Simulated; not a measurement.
# ZnPbO3 (R3c): reference runs

Aim: a first look at ZnPbO3 with PBEsol, on the cell as given.

Program: an electronic-structure code. These are calculated values, not measurements. Logs are shortened: lines on timing, memory, paths and dates and some standing lists are left out, and cuts for length are marked.

**1. Starting point**

The structure is trigonal, space group R3c (No. 161). The conventional cell has a = 5.517 Å, b = 5.517 Å, c = 14.621 Å, α = 90.00°, β = 90.00°, γ = 120.00°. Pb (site symmetry 3) has 6 O at 2.18 to 2.28 Å as nearest neighbours. Zn (site symmetry 3) is surrounded by 6 O at 2.05 to 2.32 Å. O (site symmetry 1) has 2 Zn at 2.05 to 2.32 Å and 2 Pb at 2.18 to 2.28 Å as nearest neighbours.

The cell comes from a database or a generator and needn't be the stable form of this composition.

**2. Single point, PBEsol**

File input.yaml:

```yaml
crystal:
  lattice:
    - [2.7583931553, 1.5925590307, 4.8737009417]
    - [-2.7583931553, 1.5925590307, 4.8737009417]
    - [0.0, -3.1851180615, 4.8737009417]
  atoms:
    - { symbol: Pb, position: [0.717765, 0.717765, 0.717765] }
    - { symbol: Pb, position: [0.217765, 0.217765, 0.217765] }
    - { symbol: Zn, position: [0.99996, 0.99996, 0.99996] }
    - { symbol: Zn, position: [0.49996, 0.49996, 0.49996] }
    - { symbol: O, position: [0.303558, 0.903373, 0.626083] }
    - { symbol: O, position: [0.626083, 0.303558, 0.903373] }
    - { symbol: O, position: [0.903373, 0.626083, 0.303558] }
    - { symbol: O, position: [0.403373, 0.803558, 0.126083] }
    - { symbol: O, position: [0.126083, 0.403373, 0.803558] }
    - { symbol: O, position: [0.803558, 0.126083, 0.403373] }
kpoints:
  mp_grid: { grid: [6, 6, 6] }
scf:
  occupations: { method: fermi_dirac, width: 0.05 }
hamiltonian:
  xc: pbesol
  pseudopotentials: { kind: all_electron, lapw: { basis_error: 0.001 } }
output:
  forces: true
  stress: true
  eigenvalues: true
  populations: true
```

Potentials or basis: all-electron LAPW, scalar-relativistic.

Command:

```sh
> dft run input.yaml --threads 8 --pin off --max-ram 24576MiB --backend cpu --events-out ev --progress --plain --runs-dir out
```

Standard output:

```text
Warning: RAYON_NUM_THREADS=8 ignored (pool sized by the plan → 8); use --threads N
Pb: projections on atomic orbitals take those of the free atom 1s2 2s2 2p6 3s2 3p6 3d10 4s2 4p6 4d10 4f14 5s2 5p6 5d10 6s2 6p2, of charge +0.00 (hamiltonian.pseudopotentials.projection_atoms)
Zn: projections on atomic orbitals take those of the free atom 1s2 2s2 2p6 3s2 3p6 3d10 4s2, of charge +0.00 (hamiltonian.pseudopotentials.projection_atoms)
O: projections on atomic orbitals take those of the free atom 1s2 2s2 2p4, of charge +0.00 (hamiltonian.pseudopotentials.projection_atoms)
LAPW: plane waves up to 10.195 Å⁻¹, error target 1.0e-3 eV per atom; small_component_spin mean_spin; O in spheres of 0.922 Å, 8 of its electrons in bands, Dirac shells []; Zn in spheres of 1.126 Å, 20 of its electrons in bands, Dirac shells []; Pb in spheres of 1.183 Å, 46 of its electrons in bands, Dirac shells [] (how accurate: hamiltonian.pseudopotentials.lapw.basis_error, Limitations)
Engine: dft, x86_64-unknown-linux-gnu
Pseudopotentials: kind: all_electron
Pseudopotential: Pb, LAPW, valence charge 46, lapw/all_electron/scalar/gaussian/Pb, Koelling and Harmon's equation, gaussian nucleus
Pseudopotential: Zn, LAPW, valence charge 20, lapw/all_electron/scalar/gaussian/Zn, Koelling and Harmon's equation, gaussian nucleus
Pseudopotential: O, LAPW, valence charge 8, lapw/all_electron/scalar/gaussian/O, Koelling and Harmon's equation, gaussian nucleus
Functional definition: PBEsol
  exchange = pbesol_x
  correlation = pbesol_c
Crystal: 10 atoms, lattice volume = 128.458 Å³
Basis set: ecut = 395.99984035786207 eV, 2295 PW (Γ), FFT grids on a1−a3, a2−a3, a3, exchange–correlation at level 2
Bands: 108, of which v1, the nominal top of the filled ones, is band 90 counted from 1 (89 counted from 0)
Symmetry: 6 space group operations
Space group: R3c (ITA 161), of the structure as read, at distance tolerance 5.0e-5 Å
k-points: 32 of 216 (time reversal used)
Non-local potential: Pb, projectors of the file, none
Non-local potential: Zn, projectors of the file, none
Non-local potential: O, projectors of the file, none
Initial density: superposition of atomic densities (chi_scale 0.1, normalization cell, long waves kept (reshape's long-wave potential 0.03 eV rms))
Initial wavefunctions: plane waves of lowest kinetic energy (no species holds an atomic orbital)
Functional: x = pbesol(κ = 0.804, μ = 0.12345679012345678), c = pbesol(β = 0.046)
iter 1 solved again at ethr=9.72e-3 eV; its pass at ethr=1.00e-1 eV (dr2=1.75e1 eV) is discarded
SCF iter   1: F=—  HF=-1245754.207793 eV  |F-HF|=—  |Δ(HF+E_count)|=         —  Δρ=1.03e-1  dr2=1.75e1  ethr=9.72e-3  ⟨swp⟩=2.0  Hψ=21272  notcnv=0
preconditioner: auto → Resta (q_TF=auto, 2.886 Å⁻¹)  ε∞=4.4  [insulator: Δε(μ)=0.411 eV  Ē_g=16.710 eV  σ=0.050 eV  W_gap=0.96  n_scr=58 (ndim 8)  ℏωp=30.7 eV  f_vac=0.097  D(μ)=0.19/eV (n_scr^D=0)  ε∞_Penn≈4.4]
iter 2 solved again at ethr=1.98e-4 eV; its pass at ethr=9.71e-3 eV (dr2=3.56e-1 eV) is discarded
SCF iter   2: F=—  HF=-1245747.163573 eV  |F-HF|=—  |Δ(HF+E_count)|=    7.04e0  Δρ=2.05e-2  dr2=3.55e-1  ethr=1.98e-4  ⟨swp⟩=2.0  Hψ=17450  notcnv=0
SCF iter   3: F=—  HF=-1245746.697127 eV  |F-HF|=—  |Δ(HF+E_count)|=   4.66e-1  Δρ=2.38e-2  dr2=1.03e0  ethr=1.97e-4  ⟨swp⟩=3.0  Hψ=10959  notcnv=0
SCF iter   4: F=—  HF=-1245746.718432 eV  |F-HF|=—  |Δ(HF+E_count)|=         —  Δρ=6.06e-3  dr2=6.31e-2  ethr=1.97e-4  ⟨swp⟩=3.0  Hψ=10840  notcnv=0
the basis was enlarged: its passes take 957.8 KiB over the memory plan, 8 of 8 planned eigensolver slots
SCF iter   5: F=—  HF=-1245746.495020 eV  |F-HF|=—  |Δ(HF+E_count)|=   2.23e-1  Δρ=2.34e-3  dr2=3.01e-3  ethr=3.51e-5  ⟨swp⟩=3.0  Hψ=10768  notcnv=0
SCF iter   6: F=—  HF=-1245746.497716 eV  |F-HF|=—  |Δ(HF+E_count)|=   2.70e-3  Δρ=6.88e-4  dr2=8.33e-4  ethr=1.67e-6  ⟨swp⟩=3.0  Hψ=10827  notcnv=0
SCF iter   7: F=—  HF=-1245746.496539 eV  |F-HF|=—  |Δ(HF+E_count)|=   1.18e-3  Δρ=3.89e-4  dr2=2.69e-4  ethr=4.63e-7  ⟨swp⟩=2.0  Hψ=9923  notcnv=0
SCF iter   8: F=—  HF=-1245746.496634 eV  |F-HF|=—  |Δ(HF+E_count)|=   9.48e-5  Δρ=1.40e-4  dr2=3.29e-5  ethr=1.49e-7  ⟨swp⟩=3.0  Hψ=9990  notcnv=0
SCF iter   9: F=—  HF=-1245746.496677 eV  |F-HF|=—  |Δ(HF+E_count)|=   4.34e-5  Δρ=2.64e-5  dr2=1.48e-6  ethr=1.83e-8  ⟨swp⟩=3.0  Hψ=10729  notcnv=0
SCF iter  10: F=—  HF=-1245746.496678 eV  |F-HF|=—  |Δ(HF+E_count)|=   1.12e-6  Δρ=1.06e-5  dr2=2.31e-7  ethr=8.22e-10  ⟨swp⟩=3.0  Hψ=10544  notcnv=0
SCF iter  11: F=—  HF=-1245746.496678 eV  |F-HF|=—  |Δ(HF+E_count)|=   4.89e-9  Δρ=6.73e-6  dr2=7.77e-8  ethr=1.28e-10  ⟨swp⟩=3.0  Hψ=10362  notcnv=0
SCF iter  12: F=-1245746.496678 eV  HF=-1245746.496678 eV  |F-HF|=2.56e-9  |Δ(HF+E_count)|=   1.79e-8  Δρ=2.17e-6  dr2=1.11e-8  ethr=4.31e-11  ⟨swp⟩=3.0  Hψ=10152  notcnv=0
SCF 1 converged in 12 iterations: F = -1245746.496678 eV  dr2 = 1.11e-8
SCF converged after 12 iterations
Free energy (F): -1245746.496678 eV
Harris-Foulkes:  -1245746.496678 eV  (|F-HF|=2.56e-9)
Internal energy: -1245746.493954 eV  (E = F + TS)
E sigma→0 (E₀):  -1245746.495316 eV
Entropy (-TS):   -0.002725 eV (-0.272 meV/atom)
Fermi energy:    11.097650 eV
--- Per-component energies (eV) ---
  E_band       = -19127.856705
  E_kinetic    = 1421112.855840
  E_xc         = -26031.746132
  E_electrostatic = -2640827.603662  (all electrons and nuclei)
  E_smearing   = -0.002725  (= −TS)
  E_closure    = 0.000000  (closes the sum)
  E_atoms      = -1245693.139080  (free atoms, spherical and without spin; not in F)
  Σ components = -1245746.496678   (vs F -1245746.496678, Δ=0.00e0)
  Basis errors (estimates in eV, not in F): energy 4.5e-4 per atom: plane waves 4.1e-4 (2.5e-4 summed), levels above the bands 1.2e-119, relativity 4.6e-8, radial functions 3.1e-5, core shells 9.3e-7; eigenvalues (radial functions only) 8.4e-6; not estimated: angular momenta, meshes, grids; target (lapw.basis_error) 1.0e-3; muffin-tin radii O 0.922 Å, Zn 1.126 Å, Pb 1.183 Å
--- Forces (eV/Å), atoms counted from 1 ---
  atom   1  Pb    -0.00000000     0.00000000    -0.03974011
  atom   2  Pb    -0.00000000     0.00000000    -0.03974011
  atom   3  Zn     0.00000000     0.00000000    -0.00848454
  atom   4  Zn    -0.00000000     0.00000000    -0.00848454
  atom   5  O      0.01592887    -0.01946593     0.01607996
  atom   6  O      0.00889356     0.02352777     0.01607996
  atom   7  O     -0.02482243    -0.00406184     0.01607996
  atom   8  O     -0.01592887    -0.01946593     0.01607996
  atom   9  O      0.02482243    -0.00406184     0.01607996
  atom  10  O     -0.00889356     0.02352777     0.01607996
  max |Σ_I F_I| component: 3.04e-5 eV/Å
--- Stress (GPa, compression-positive) ---
       -6.736631      -0.000000      -0.000000
       -0.000000      -6.736631      -0.000000
       -0.000000      -0.000000      -5.819873
  P = ⅓ Tr σ = -6.4310 GPa (-64.310 kbar)
--- Band table (eV; the first three rows and the last of 32) ---
  k-point 0: bands = ["-491.8905", "-491.8905", "-491.8905", "-491.8905", "-491.8905", "-491.8905", "-384.2558", "-384.2558", "-384.2482", "-384.2482", "-384.2482", "-384.2482", "-384.2332", "-384.2332", "-384.2332", "-384.2332", "-126.9046", "-126.9046", "-115.9077", "-115.9077", "-115.9005", "-115.9005", "-115.9005", "-115.9005", "-115.8893", "-115.8893", "-115.8893", "-115.8893", "-115.8869", "-115.8869", "-115.8833", "-115.8833", "-111.8424", "-111.8424", "-68.7407", "-68.7405", "-68.7234", "-68.7234", "-68.7232", "-68.7232", "-66.2176", "-66.2175", "-66.1785", "-66.1785", "-66.1785", "-66.1785", "-7.0299", "-6.6565", "-6.6565", "-5.8630", "-5.6669", "-5.6669", "-4.4942", "-4.4942", "-4.3140", "-4.2617", "-4.2617", "-4.2018", "-4.2018", "-4.0411", "-2.7312", "-2.7312", "2.5486", "5.7168", "5.7168", "5.9587", "6.0567", "6.0567", "6.0916", "6.5110", "6.6885", "6.6885", "6.7743", "6.8047", "6.8047", "7.1079", "7.1079", "7.4446", "8.1399", "8.3904", "8.3904", "9.8931", "9.8931", "9.9996", "10.1965", "10.1965", "10.3604", "10.3604", "10.8063", "10.9367", "10.9367", "14.0760", "16.1453", "17.6994", "18.6581", "18.6581", "19.0921", "19.3650", "20.5057", "20.5057", "20.8552", "20.9816", "20.9816", "22.5295", "22.9384", "22.9384", "24.9816", "24.9816"]
  k-point 1: bands = ["-491.8905", "-491.8905", "-491.8905", "-491.8905", "-491.8905", "-491.8905", "-384.2558", "-384.2558", "-384.2482", "-384.2482", "-384.2482", "-384.2482", "-384.2332", "-384.2332", "-384.2332", "-384.2332", "-126.9046", "-126.9046", "-115.9077", "-115.9077", "-115.9005", "-115.9005", "-115.9005", "-115.9005", "-115.8893", "-115.8893", "-115.8893", "-115.8893", "-115.8869", "-115.8869", "-115.8833", "-115.8833", "-111.8424", "-111.8424", "-68.7407", "-68.7405", "-68.7234", "-68.7234", "-68.7232", "-68.7232", "-66.2176", "-66.2175", "-66.1785", "-66.1785", "-66.1785", "-66.1785", "-6.9523", "-6.6282", "-6.6023", "-5.9633", "-5.7947", "-5.7142", "-4.4707", "-4.4411", "-4.3213", "-4.2719", "-4.2677", "-4.2175", "-4.0975", "-3.9478", "-2.8402", "-2.8161", "2.6727", "5.0813", "5.7866", "5.9978", "6.0671", "6.1489", "6.2784", "6.4349", "6.5437", "6.6731", "6.8044", "6.8269", "6.8505", "7.4000", "7.4007", "7.6573", "8.0673", "8.6254", "8.6943", "8.9620", "9.7558", "9.8150", "10.0953", "10.1226", "10.3512", "10.5263", "10.7963", "10.8291", "11.5636", "14.0782", "16.0819", "17.5799", "18.4693", "18.6283", "19.1166", "19.4071", "20.2650", "20.3355", "20.8204", "21.3819", "21.6178", "22.4512", "22.9768", "23.0767", "24.3774", "25.0965"]
  k-point 2: bands = ["-491.8905", "-491.8905", "-491.8905", "-491.8905", "-491.8905", "-491.8905", "-384.2558", "-384.2558", "-384.2482", "-384.2482", "-384.2482", "-384.2482", "-384.2332", "-384.2332", "-384.2332", "-384.2332", "-126.9046", "-126.9046", "-115.9077", "-115.9077", "-115.9005", "-115.9005", "-115.9005", "-115.9005", "-115.8893", "-115.8893", "-115.8893", "-115.8893", "-115.8869", "-115.8869", "-115.8833", "-115.8833", "-111.8424", "-111.8424", "-68.7407", "-68.7406", "-68.7233", "-68.7233", "-68.7233", "-68.7233", "-66.2176", "-66.2175", "-66.1785", "-66.1785", "-66.1785", "-66.1785", "-6.7525", "-6.5444", "-6.4396", "-6.1752", "-6.0471", "-5.8875", "-4.4255", "-4.3816", "-4.3390", "-4.2948", "-4.2765", "-4.2537", "-3.8161", "-3.6962", "-3.1158", "-3.0478", "3.0390", "4.2958", "5.9823", "6.0268", "6.0840", "6.2410", "6.2692", "6.4854", "6.4870", "6.7003", "6.7890", "6.8093", "6.9363", "7.4238", "7.8006", "7.8941", "8.3346", "8.5053", "9.0582", "9.1007", "9.3834", "9.4493", "9.9234", "9.9786", "10.2429", "10.3886", "10.6979", "10.7292", "12.4792", "13.7632", "16.1553", "17.4526", "17.9633", "18.4286", "19.2237", "19.6625", "19.9609", "20.1475", "20.9249", "21.8912", "22.3162", "22.4359", "22.8747", "23.6742", "24.3067", "24.7885"]
  k-point 31: bands = ["-491.8905", "-491.8905", "-491.8905", "-491.8905", "-491.8905", "-491.8905", "-384.2558", "-384.2558", "-384.2482", "-384.2482", "-384.2482", "-384.2482", "-384.2332", "-384.2332", "-384.2332", "-384.2332", "-126.9046", "-126.9046", "-115.9077", "-115.9077", "-115.9005", "-115.9005", "-115.9005", "-115.9005", "-115.8893", "-115.8893", "-115.8893", "-115.8893", "-115.8869", "-115.8869", "-115.8833", "-115.8833", "-111.8424", "-111.8424", "-68.7406", "-68.7406", "-68.7233", "-68.7233", "-68.7233", "-68.7233", "-66.2176", "-66.2176", "-66.1785", "-66.1785", "-66.1785", "-66.1785", "-6.4609", "-6.4609", "-6.2828", "-6.2828", "-6.2828", "-6.2828", "-4.3324", "-4.3324", "-4.3324", "-4.3324", "-4.2477", "-4.2477", "-3.4221", "-3.4221", "-3.4221", "-3.4221", "3.9055", "3.9055", "6.1333", "6.1333", "6.1333", "6.1333", "6.3485", "6.3485", "6.5393", "6.5393", "6.5393", "6.5393", "7.6919", "7.6919", "8.0019", "8.0019", "8.0019", "8.0019", "8.4764", "8.4764", "9.6312", "9.6312", "9.6312", "9.6312", "10.6189", "10.6189", "10.6189", "10.6189", "13.1511", "13.1511", "16.8844", "16.8844", "18.6211", "18.6211", "19.5951", "19.5951", "19.5951", "19.5951", "22.2649", "22.2649", "22.3507", "22.3507", "22.3507", "22.3507", "24.2989", "24.2989"]
--- Löwdin populations: 10 sites ---
  site symbol       q [e]
     0     Pb     80.6951
     1     Pb     80.6951
     2     Zn     28.5369
     3     Zn     28.5369
     4      O      8.8329
     5      O      8.8329
     6      O      8.8329
     7      O      8.8329
     8      O      8.8329
     9      O      8.8329
  spilling = 0.001980 (of n_electrons = 272.000000)
```

It took 66 s on 8 threads of Intel Xeon Platinum 8175M at 2.50GHz (Skylake/Cascade Lake), shared host; peak memory 2.2 GiB.

Results:

```yaml
Free_energy: -1245746.4967 eV
Pressure: -6.4 GPa
Largest_force: 0.040 eV/Å
Band_gap_on_the_k_mesh: none (metal or under the smearing width)
Loewdin_charges: Pb +1.30; Zn +1.46; O -0.83 e
```

Forces on the atoms (eV/Å):
```
Pb   0.000  0.000 -0.040
Pb   0.000  0.000 -0.040
Zn   0.000  0.000 -0.008
Zn   0.000  0.000 -0.008
O    0.016 -0.019  0.016
O    0.009  0.024  0.016
O   -0.025 -0.004  0.016
O   -0.016 -0.019  0.016
O    0.025 -0.004  0.016
O   -0.009  0.024  0.016
```

Caveat: the atomic charges don't sum to the cell's charge.
